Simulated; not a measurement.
# TaN: substituted relatives, part 3 of 4

The structure type of TaN is kept and its elements are changed: Ta → Nb; Ta → V. Wanted are volume, gap and formation energy of each.

DFT r2SCAN, scalar-relativistic, plane waves, PAW. Earlier steps stand in the parts before.

**8. Rough relaxation on the coarse mesh (VN)**

input.yaml

```yaml
crystal:
  lattice:
    - [0.0, 2.0949147963, 2.0949147963]
    - [2.0949147963, 0.0, 2.0949147963]
    - [2.0949147963, 2.0949147963, 0.0]
  atoms:
    - { symbol: V, position: [0.5, 0.5, 0.5], spin: 1.21 }
    - { symbol: "N", position: [0.0, 0.0, 0.0] }
basis:
  ecutwfc: 500
kpoints:
  mp_grid: { grid: [8, 8, 8] }
hamiltonian:
  xc: r2scan
scf:
  occupations: { method: gaussian, width: 0.1 }
output:
  forces: true
  stress: true
  eigenvalues: true
  populations: true
magnetization:
  spin_polarized: true
relax:
  adjacent_minimum: "off"
  f_tol: 0.05
  max_steps: 60
  cell: { stress_tol: 0.5 }
```

Launch:

```console
$ dft run input.yaml --threads 1 --pin off --max-ram 2560MiB --backend cpu --events-out ev --progress --plain --runs-dir out
```

The log of the run:

```text
Warning: RAYON_NUM_THREADS=1 ignored (pool sized by the plan → 1); use --threads N
Engine: dft, aarch64-unknown-linux-gnu
Pseudopotentials: kind: paw
Pseudopotential: V, paw, valence charge 13, recommended cutoff 500 eV (meta_gga), V.paw
Pseudopotential: N, paw, valence charge 5, recommended cutoff 500 eV (meta_gga), N.paw
Functional definition: r2SCAN
  parameter k0 = 0.174
  parameter k1 = 0.065
  parameter a1 = 4.9479
  exchange = r2scan_x(k0 = k0, k1 = k1, a1 = a1)
  correlation = r2scan_c
Crystal: 2 atoms, lattice volume = 18.388 Å³
Basis set: ecut = 500 eV, 459 PW (Γ), exchange–correlation on 96×96×96 points (64 copies of the dense FFT grid, shifted against one another)
Bands: 14, of which v1, the nominal top of the filled ones, is band 9 counted from 1 (8 counted from 0)
Symmetry: 48 space group operations
Space group: Fm-3m (ITA 225), of the structure as read, at distance tolerance 2.6e-5 Å
Magnetic group: BNS 225.116 (UNI 1618), of the structure as read, at distance tolerance 2.6e-5 Å
k-points: 29 of 512
Non-local potential: V, projectors of the file, l = 0: 3, l = 1: 2, l = 2: 3, l = 3: 1
Non-local potential: N, projectors of the file, l = 0: 2, l = 1: 2, l = 2: 1
PAW form: soft (Blöchl's): semilocal exchange-correlation on the pseudo side does not see the compensation charge
PAW frozen core: V, regenerated for the run's functional (the file was generated under x = pbe(κ = 0.804, μ = 0.2195149727645171), c = pbe(β = 0.06672455060314922))
PAW frozen core: N, regenerated for the run's functional (the file was generated under x = pbe(κ = 0.804, μ = 0.2195149727645171), c = pbe(β = 0.06672455060314922))
PAW one-centre angular grid: V, 590 points (default); XC on 160 Gauss nodes
PAW one-centre angular grid: N, 302 points (default); XC on 160 Gauss nodes
Initial density: superposition of atomic densities (chi_scale 0.1, normalization cell, long waves kept (reshape's long-wave potential 0.00 eV rms))
Starting moments: Σ|m| = 1.21 μB on 1 of 2 sites
Initial wavefunctions: pseudopotential atomic-orbital guess
Functional: x = r2scan, c = r2scan; τ floored in thin density (d = 2e-4 eV/Å³)
SCF iter   1: F=—  HF=-3304.401844 eV  |F-HF|=—  |Δ(HF+E_count)|=         —  Δρ=5.71e-2 (↑5.71e-2 ↓4.24e-2)  dr2=1.84e0  dr2_τ=7.82e-2  dr2_m=5.19e-2  M=0.886 μB ∫|m|=0.949 μB  β_m=1.00  ethr=3.10e-3  ⟨swp⟩=4.6  Hψ=3715  notcnv=0
Mixer restart at iter 1: flushing history
preconditioner: auto → none  [metal: Δε(μ)=0.058 eV  Ē_g=11.480 eV  σ=0.100 eV  W_gap=0.30  n_scr=8 (ndim 8)  ℏωp=27.4 eV  f_vac=0.000  D(μ)=1.39/eV (n_scr^D=14)  sad-step TF]
SCF iter   2: F=—  HF=-3303.954580 eV  |F-HF|=—  |Δ(HF+E_count)|=   4.47e-1  Δρ=2.58e-2 (↑2.48e-2 ↓2.58e-2)  dr2=4.64e-1  dr2_τ=4.43e-3  dr2_m=2.67e-3  M=0.918 μB ∫|m|=0.968 μB  β_m=0.86  ethr=3.10e-3  ⟨swp⟩=2.8  Hψ=1839  notcnv=0  defer=30  κ⁻¹=1.0e0(r=1)
SCF iter   3: F=—  HF=-3303.863832 eV  |F-HF|=—  |Δ(HF+E_count)|=   9.07e-2  Δρ=1.86e-2 (↑1.86e-2 ↓1.40e-2)  dr2=7.16e-2  dr2_τ=3.66e-3  dr2_m=6.87e-3  M=0.998 μB ∫|m|=1.025 μB  β_m=1.00  ethr=2.58e-3  ⟨swp⟩=2.6  Hψ=1290  notcnv=0  defer=30  κ⁻¹=7.2e-2(r=2)
SCF iter   4: F=—  HF=-3303.992975 eV  |F-HF|=—  |Δ(HF+E_count)|=         —  Δρ=1.47e-2 (↑1.47e-2 ↓9.82e-3)  dr2=2.98e-2  dr2_τ=1.33e-3  dr2_m=9.61e-3  M=1.106 μB ∫|m|=1.127 μB  β_m=1.00  ethr=3.98e-4  ⟨swp⟩=2.1  Hψ=1433  notcnv=0  defer=25
Mixer restart at iter 4: flushing history
SCF iter   5: F=—  HF=-3304.065184 eV  |F-HF|=—  |Δ(HF+E_count)|=   7.22e-2  Δρ=1.09e-2 (↑1.09e-2 ↓6.68e-3)  dr2=1.76e-2  dr2_τ=7.01e-4  dr2_m=5.04e-3  M=1.180 μB ∫|m|=1.206 μB  β_m=1.00  ethr=1.66e-4  ⟨swp⟩=2.3  Hψ=1155  notcnv=0  defer=25  κ⁻¹=1.0e0(r=1)
SCF iter   6: F=—  HF=-3304.149086 eV  |F-HF|=—  |Δ(HF+E_count)|=   8.39e-2  Δρ=1.82e-3 (↑1.41e-3 ↓1.82e-3)  dr2=9.27e-4  dr2_τ=4.45e-5  dr2_m=1.28e-4  M=1.344 μB ∫|m|=1.393 μB  β_m=1.00  ethr=9.78e-5  ⟨swp⟩=2.1  Hψ=1574  notcnv=0  defer=25  κ⁻¹=1.7e-2(r=2)
SCF iter   7: F=—  HF=-3304.154040 eV  |F-HF|=—  |Δ(HF+E_count)|=   4.95e-3  Δρ=1.04e-3 (↑1.04e-3 ↓7.19e-4)  dr2=4.22e-4  dr2_τ=1.04e-5  dr2_m=1.04e-5  M=1.326 μB ∫|m|=1.378 μB  β_m=1.00  ethr=5.15e-6  ⟨swp⟩=2.5  Hψ=1462  notcnv=0  defer=25  κ⁻¹=5.5e-3(r=3)
SCF iter   8: F=—  HF=-3304.157655 eV  |F-HF|=—  |Δ(HF+E_count)|=   3.61e-3  Δρ=4.12e-4 (↑3.26e-4 ↓4.12e-4)  dr2=4.78e-5  dr2_τ=1.81e-6  dr2_m=9.06e-6  M=1.330 μB ∫|m|=1.383 μB  β_m=1.00  ethr=2.35e-6  ⟨swp⟩=2.0  Hψ=1345  notcnv=0  defer=25  κ⁻¹=1.2e-3(r=4)
SCF iter   9: F=—  HF=-3304.157949 eV  |F-HF|=—  |Δ(HF+E_count)|=   2.94e-4  Δρ=2.35e-4 (↑2.35e-4 ↓1.53e-4)  dr2=2.70e-6  dr2_τ=4.78e-7  dr2_m=4.98e-6  M=1.325 μB ∫|m|=1.375 μB  β_m=1.00  ethr=2.66e-7  ⟨swp⟩=2.0  Hψ=1342  notcnv=0  defer=25  κ⁻¹=4.6e-4(r=5)
SCF iter  10: F=—  HF=-3304.157941 eV  |F-HF|=—  |Δ(HF+E_count)|=   7.58e-6  Δρ=7.92e-5 (↑6.32e-5 ↓7.92e-5)  dr2=2.47e-6  dr2_τ=5.59e-8  dr2_m=1.11e-7  M=1.324 μB ∫|m|=1.373 μB  β_m=1.00  ethr=1.50e-8  ⟨swp⟩=2.1  Hψ=1274  notcnv=0  defer=25  κ⁻¹=6.2e-5(r=6)
SCF iter  11: F=—  HF=-3304.157943 eV  |F-HF|=—  |Δ(HF+E_count)|=   2.49e-6  Δρ=6.33e-5 (↑6.33e-5 ↓3.71e-5)  dr2=3.24e-7  dr2_τ=2.45e-8  dr2_m=3.30e-7  M=1.324 μB ∫|m|=1.373 μB  β_m=1.00  ethr=1.37e-8  ⟨swp⟩=2.1  Hψ=1168  notcnv=0  defer=25  κ⁻¹=6.6e-6(r=7)
SCF iter  12: F=—  HF=-3304.157944 eV  |F-HF|=—  |Δ(HF+E_count)|=   6.96e-7  Δρ=4.53e-5 (↑4.53e-5 ↓3.26e-5)  dr2=7.73e-8  dr2_τ=1.48e-8  dr2_m=2.13e-7  M=1.325 μB ∫|m|=1.374 μB  β_m=1.00  ethr=1.80e-9  ⟨swp⟩=2.0  Hψ=1324  notcnv=0  defer=25  κ⁻¹=1.1e-7(r=8)
SCF iter  13: F=—  HF=-3304.157945 eV  |F-HF|=—  |Δ(HF+E_count)|=   7.93e-7  Δρ=1.56e-5 (↑1.56e-5 ↓9.24e-6)  dr2=9.49e-9  dr2_τ=1.51e-9  dr2_m=2.09e-8  M=1.326 μB ∫|m|=1.375 μB  β_m=1.00  ethr=4.30e-10  ⟨swp⟩=2.0  Hψ=1358  notcnv=0  defer=25  κ⁻¹=4.0e-8(r=8)
SCF iter  14: F=—  HF=-3304.157945 eV  |F-HF|=—  |Δ(HF+E_count)|=   8.57e-9  Δρ=1.22e-5 (↑1.22e-5 ↓6.81e-6)  dr2=1.27e-8  dr2_τ=7.10e-10  dr2_m=1.33e-8  M=1.326 μB ∫|m|=1.375 μB  β_m=1.00  ethr=5.27e-11  ⟨swp⟩=3.9  Hψ=3121  notcnv=0  κ⁻¹=8.9e-7(r=8)
SCF iter  15: F=—  HF=-3304.157945 eV  |F-HF|=—  |Δ(HF+E_count)|=   2.23e-8  Δρ=9.90e-6 (↑9.90e-6 ↓5.18e-6)  dr2=9.14e-9  dr2_τ=4.38e-10  dr2_m=8.49e-9  M=1.326 μB ∫|m|=1.375 μB  β_m=1.00  ethr=5.27e-11  ⟨swp⟩=3.0  Hψ=2054  notcnv=0  κ⁻¹=3.9e-7(r=8)
SCF iter  16: F=—  HF=-3304.157945 eV  |F-HF|=—  |Δ(HF+E_count)|=   1.51e-8  Δρ=6.82e-6 (↑6.82e-6 ↓3.49e-6)  dr2=3.53e-9  dr2_τ=2.03e-10  dr2_m=4.20e-9  M=1.326 μB ∫|m|=1.375 μB  β_m=1.00  ethr=5.08e-11  ⟨swp⟩=3.0  Hψ=2058  notcnv=0  κ⁻¹=1.2e-7(r=8)
SCF iter  17: F=-3304.157945 eV  HF=-3304.157945 eV  |F-HF|=2.97e-10  |Δ(HF+E_count)|=   7.25e-9  Δρ=1.45e-6 (↑1.45e-6 ↓5.04e-7)  dr2=4.34e-10  dr2_τ=9.27e-12  dr2_m=1.04e-10  M=1.326 μB ∫|m|=1.375 μB  ethr=1.96e-11  ⟨swp⟩=3.0  Hψ=1890  notcnv=0
SCF 1 converged in 17 iterations: F = -3304.157945 eV  dr2 = 4.34e-10
relax step   1: F+E_penalty+E_count = -3304.15794500 eV  Δ(F+E_penalty+E_count) = +0.000e0 eV  max|allowed force component| = 2.406e-29 eV/Å  Δτ_max = 0.0000 Å  P = -9.700 GPa  Ω = 18.388 Å³  (17 SCF iters, dr2 threshold 1.00e-7 eV, accepted)
[... 19 lines left out ...]
relax step   2: F+E_penalty+E_count = -3304.17895013 eV  Δ(F+E_penalty+E_count) = -2.101e-2 eV  max|allowed force component| = 1.943e-29 eV/Å  Δτ_max = 0.0000 Å  P = -4.911 GPa  Ω = 17.946 Å³  energy of the carried Pulay correction = +3.317e-4 eV  (12 SCF iters, dr2 threshold 2.00e-7 eV, accepted)
[... 17 lines left out ...]
relax step   3: F+E_penalty+E_count = -3304.18357444 eV  Δ(F+E_penalty+E_count) = -4.624e-3 eV  max|allowed force component| = 9.624e-29 eV/Å  Δτ_max = 0.0000 Å  P = +1.910 GPa  Ω = 17.514 Å³  energy of the carried Pulay correction = +6.635e-4 eV  (13 SCF iters, dr2 threshold 2.00e-7 eV, accepted)
[... 15 lines left out ...]
relax step   4: F+E_penalty+E_count = -3304.18416774 eV  Δ(F+E_penalty+E_count) = -5.933e-4 eV  max|allowed force component| = 7.915e-29 eV/Å  Δτ_max = 0.0000 Å  P = -0.062 GPa  Ω = 17.633 Å³  energy of the carried Pulay correction = +5.714e-4 eV  (11 SCF iters, dr2 threshold 2.00e-7 eV, accepted)
[... 13 lines left out ...]
relax step   5: F+E_penalty+E_count = -3304.18360615 eV  Δ(F+E_penalty+E_count) = +5.616e-4 eV  max|allowed force component| = 8.467e-29 eV/Å  Δτ_max = 0.0000 Å  P = -0.069 GPa  Ω = 17.633 Å³  stress off target by 6.89e-2 GPa  SCF on the basis re-selected at this cell (its energy is not comparable with the rows above)  (9 SCF iters)
basis re-selected at this cell: Δ(F+E_penalty+E_count) = +5.616e-4 eV, ΔP = -0.006 GPa vs the last step (what re-selecting the basis moved, of the pressure what is left beyond the Pulay correction that the steps carried, after the strain that the cell walked since its last selection, with what the two solves' SCF thresholds leave and, on support functions, any second-order correction that the steps lacked; it is no measure of the basis error at this ecutwfc). This SCF's stress stands 6.89e-2 GPa from its target on what of the cell is left free (relax.cell.stress_tol is 5.00e-1 GPa) and its largest allowed force component is 8.47e-29 eV/Å (relax.f_tol is 5.00e-2 eV/Å): within both
SCF converged after 9 iterations
Stability not checked: this state was not tested for a lower state beside it, because the mixer in use, unlike msr1, does not test its closes by its own steps (another_mixer; see scf.mixing.algorithm and scf.lower_state_search)
Magnetization: 1.1417 μB (9.5708 up, 8.4292 down)
Absolute magnetization: 1.1576 μB (∫|ρ↑−ρ↓|, with the PAW one-centre terms)
Spin contamination: 0.0104 ħ² per cell (⟨S²⟩ above its minimum at these occupations)
Per-site moments (μB) at R_I (Å): [(0.9270088714644399, 0.8521613054848708), (-0.0029208203607856277, 0.8521613054848708)]
Free energy (F): -3304.183606 eV
Harris-Foulkes:  -3304.183606 eV  (|F-HF|=2.36e-10)
Internal energy: -3304.176622 eV  (E = F + TS)
E sigma→0 (E₀):  -3304.180114 eV
Entropy (-TS):   -0.006984 eV (-3.492 meV/atom)
Fermi energy:    18.273011 eV
--- Per-component energies (eV) ---
  E_band       = -121.762177
  E_kinetic    = 470.334740
  E_local      = -963.645047  (includes V_loc(G=0)·N_el)
  E_nonlocal   = -0.694022
  E_hartree    = 424.924088
  E_xc         = -187.563349
  E_vxc        = -270.180653  (∫ρ·V_xc dr)
  E_paw        = -1250.408877  (= ΣΔE_a)
  E_vpaw       = -224.367348  (= ΣTr[D̂ρ^β])
  E_aug_tail   = 0.000194  (compensation charges beyond the density's cutoff)
  E_vtau       = 16.942172  (kinetic-family band-sum trace: ∫τ·v_τ [+ j·A + Jᵃ·Aᵃ] dr)
  E_ewald      = -1796.829005
  E_core_change = -0.295345  (= ΣΔE_core)
  E_smearing   = -0.006984  (= −TS)
  E_closure    = 0.000000  (closes the sum)
  Σ components = -3304.183606   (vs F -3304.183606, Δ=0.00e0)
--- Forces (eV/Å), atoms counted from 1 ---
  atom   1  V      0.00000000     0.00000000    -0.00000000
  atom   2  N     -0.00000000     0.00000000     0.00000000
  max |Σ_I F_I| component: 1.67e-28 eV/Å
--- Stress (GPa, compression-positive) ---
       -0.068892      -0.000000      -0.000000
       -0.000000      -0.068892       0.000000
       -0.000000       0.000000      -0.068892
  P = ⅓ Tr σ = -0.0689 GPa (-0.689 kbar)
--- Band table (eV; the first three rows and the last of 58) ---
  k-point 0 ↑: bands = ["-50.2455", "-22.7622", "-22.7622", "-22.7622", "-0.6544", "15.9409", "15.9409", "15.9409", "16.1580", "16.1580", "16.1580", "17.7869", "17.7869", "24.6209"]
  k-point 1 ↑: bands = ["-50.2353", "-22.8342", "-22.7687", "-22.7687", "-0.3411", "14.1420", "14.6072", "14.6072", "16.5655", "16.5655", "17.1308", "19.1852", "19.1852", "25.4192"]
  k-point 2 ↑: bands = ["-50.2106", "-23.0051", "-22.7845", "-22.7845", "0.4936", "11.8353", "13.1704", "13.1704", "17.2176", "17.2176", "17.8741", "21.1906", "21.1906", "26.5218"]
  k-point 28 ↓: bands = ["-48.7214", "-21.6156", "-21.6156", "-21.4989", "1.6093", "12.0513", "12.0513", "12.2568", "19.3248", "19.3248", "20.6893", "21.1999", "21.9206", "31.5595"]
--- Relaxed structure (4 steps of the walk, 4 accepted, 1 SCFs on fresh bases) ---
  F+E_penalty+E_count = -3304.18360615 eV   max|allowed force component| = 8.467e-29 eV/Å   (the final SCF, on the basis selected at the relaxed cell)
  cell:  # Å, volume = 17.6329 Å³
    - [3.3119918213821335e-34, 2.0658455890542324, 2.0658455890542324]
    - [2.0658455890542324, 6.369215041119487e-34, 2.0658455890542324]
    - [2.0658455890542324, 2.0658455890542324, 6.369215041119487e-34]
  atoms:
    - { symbol: V, position: [0.49999999999999994, 0.49999999999999994, 0.49999999999999994] }
    - { symbol: N, position: [8.379361777691913e-37, -7.182310095042329e-37, -7.1823100951588206e-37] }
--- Löwdin populations: 2 sites ---
  site symbol       q [e]    m [muB]
     0      V     12.0478     1.1659
     1      N      5.8774    -0.0240
  spilling = 0.004157 (of n_electrons = 18.000000)
```

Wall time 23 s (1 thread of Arm Neoverse V1, shared host); peak memory 0.36 GiB.

Step by step:

| step | energy from step 1 (eV/cell) | largest force component (eV/Å) | pressure (GPa) | volume (Å³) |
| --- | --- | --- | --- | --- |
| 1 | 0.0000 | 0.0000 | -9.70 | 18.39 |
| 2 | -0.0210 | 0.0000 | -4.91 | 17.95 |
| 3 | -0.0256 | 0.0000 | 1.91 | 17.51 |
| 4 | -0.0262 | 0.0000 | -0.06 | 17.63 |
| 5 | -0.0257 | 0.0000 | -0.07 | 17.63 |

Step 1 is the start. Step 5 repeats the geometry before it on a plane-wave basis chosen anew for that cell, so its energy need not be comparable with the rows above.

Lengths and angles in the start's conventional setting:

|  | before | after | change |
| --- | --- | --- | --- |
| a (Å) | 4.190 | 4.132 | -1.4 % |
| b (Å) | 4.190 | 4.132 | -1.4 % |
| c (Å) | 4.190 | 4.132 | -1.4 % |
| volume (Å³/atom) | 9.19 | 8.82 | -4.1 % |
| shortest distance (Å) | 2.095 | 2.066 | -1.4 % |
| space group (0.01 Å) | Fm-3m | Fm-3m | same |

The run keeps the 48 symmetry operations of the start, so it could not have lowered the symmetry.

By site:

```tsv
atom	moment in the atom's sphere (μB)	Löwdin electrons
V1	0.93	12.05
N2	0.00	5.88
```

[end of part 3 of 4]
